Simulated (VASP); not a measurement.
Write the native input for VASP 6.6.1 that does the following.

```yaml
Task: single point
Functional: PBE
Potentials_or_basis: VASP PAW PBE potentials, release 64 (Hf_pv, S)
Cutoff: 520 eV
k_mesh: 8 × 8 × 5
Occupations: gaussian, width 0.012 eV
Spin: no spin polarisation
Further_INCAR_settings: ALGO = Normal; EDIFF = 1e-06
```

The structure of HfS2 lies in POSCAR:

```
HfS2
1.0
    3.6396641800      0.0000000000      0.0000000000
   -1.8198320900      3.1520416411      0.0000000000
    0.0000000000      0.0000000000      6.0555624700
Hf S
1 2
Direct
    0.0000000000      0.0000000000      0.0000000000
    0.3333333333      0.6666666667      0.2360479500
    0.6666666667      0.3333333333      0.7639520500
```

The cell is a database's computed one.

The input as run:

INCAR

```
SYSTEM = HfS2
PREC     = Accurate       ! precision mode
ENCUT    = 520            ! plane-wave cutoff, eV
EDIFF    = 1E-6           ! SCF threshold, eV
ISMEAR   = 0              ! smearing method
SIGMA    = 0.012          ! smearing width, eV
LREAL    = .False.        ! projectors in reciprocal space
LASPH    = .True.         ! aspherical terms in the spheres
NELM     = 100            ! most SCF steps
ALGO     = Normal         ! electronic algorithm
ISIF     = 2              ! what is computed and relaxed
LWAVE    = .False.        ! write WAVECAR
LCHARG   = .False.        ! write CHGCAR
GGA      = PE             ! functional
```

KPOINTS

```
regular mesh
0
Gamma
  8 8 5
  0 0 0
```

Potentials or basis: VASP PAW PBE potentials, release 64 (Hf_pv, S).

Run with:

```bash
$ cat potpaw_PBE.64/Hf_pv/POTCAR potpaw_PBE.64/S/POTCAR > POTCAR
$ mpirun -np 1 vasp_std > vasp.out
```

Results of the run:

- Pressure: 1.3 GPa
- Largest force: 0.149 eV/Å
- Band gap on the k mesh: 1.22 eV, indirect (least direct gap 1.93 eV)

Caveat: spin-orbit coupling is left out, which moves the levels of the heavy elements; an odd mesh through Γ misses points on the zone boundary, where band edges often lie; this functional lacks dispersion, which binds the layers, so the pressure and a relaxed spacing across them are unreliable.

Run time: 20 s on 1 thread of Intel(R) Xeon(R) 6975P-C (Granite Rapids), on a shared host, peak memory 0.2 GiB.
